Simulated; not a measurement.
A 9-atom cell of WSi2 (P6_222) from a materials database, relaxed with r2SCAN. It is hexagonal, P6_222 (No. 180); conventional cell a = 4.579 Å, c = 6.610 Å, 13.34 Å³ an atom. Si is surrounded by 5 Si at 2.56–2.67 Å and 5 W at 2.58–2.67 Å; W is surrounded by 10 Si at 2.58–2.67 Å.

```
Si W
1.0
     4.57944    0.00000    0.00000
    -2.28972    3.96591    0.00000
     0.00000    0.00000    6.60996
Si W
6 3
Direct
  0.83642 0.67284 0.50000
  0.16358 0.83642 0.83333
  0.67284 0.83642 0.16667
  0.16358 0.32716 0.50000
  0.83642 0.16358 0.83333
  0.32716 0.16358 0.16667
  0.00000 0.50000 0.16667
  0.50000 0.50000 0.83333
  0.50000 0.00000 0.50000
```

4 runs of the program on this cell differ in the functional (and in the settings that go with it). Levels are in eV from each run's valence top; v1 is the last filled band, c1 the first empty one.

Run A, mean stress -4.5 GPa (compression positive):
```
point     v4     v3     v2     v1     c1    c2
    Γ  -3.40  -3.04  -2.55  -0.98   2.24  2.24
    M  -2.36  -1.72  -1.21  -0.68  -0.01  0.77
    K  -2.81  -1.23  -1.23  -0.86   0.79  1.11
```

Run B, mean stress -1.3 GPa (compression positive):
```
point     v4     v3     v2     v1    c1    c2
    Γ  -3.90  -3.49  -3.03  -1.05  3.47  3.47
    M  -2.62  -1.85  -1.34  -0.70  1.06  1.99
    K  -3.10  -1.31  -1.31  -0.88  2.05  2.24
```

Run C, mean stress -0.9 GPa (compression positive):
```
point     v4     v3     v2     v1    c1    c2
    Γ  -3.82  -3.44  -2.96  -1.03  2.82  2.82
    M  -2.58  -1.82  -1.33  -0.71  0.44  1.35
    K  -3.05  -1.29  -1.29  -0.88  1.40  1.61
```

Run D, mean stress 0.0 GPa (compression positive):
```
point     v4     v3     v2     v1    c1    c2
    Γ  -3.61  -3.25  -2.80  -1.00  2.44  2.44
    M  -2.45  -1.75  -1.25  -0.70  0.13  0.97
    K  -2.89  -1.26  -1.26  -0.86  1.01  1.25
```

**Question.** Match the runs to LDA, r2SCAN, HSE06, PBE0.

**Answer.** A is LDA, B is PBE0, C is HSE06, D is r2SCAN. In order of the gap: LDA none (overlap 0.01), r2SCAN 0.13, HSE06 0.44, PBE0 1.06 eV. The stress vanishes for r2SCAN, which relaxed the cell.

Calculated for a static, non-magnetic cell.

Spin-orbit coupling is left out, which matters wherever the heavy atoms make up the band edges.

The stress of a hybrid is loosely converged in these runs.

Gaps or overlaps of about a tenth of an eV are at the limit of these meshes: between the points read a gap can be smaller or closed.

The meshes of the hybrids are coarse, so their gaps aren't converged to the digits shown.

Wall times with 9 atoms in the input: LDA single point, 4 s on 2 threads; r2SCAN single point, 8.6 s on 2 threads; PBE band structure, 12 s on 2 threads; PBE relaxation, 14 s on 2 threads; r2SCAN relaxation, 31 s on 2 threads; PBE0 single point, 79 s on one NVIDIA H100 GPU, with 2 threads; HSE06 single point, 82 s on one NVIDIA H100 GPU, with 2 threads. They ran on 2 threads of AMD EPYC 7R13 (Zen 3), plus one NVIDIA H100 GPU for 2 of the runs. This isn't a like-for-like benchmark. The hosts were shared, and the program was a development build.
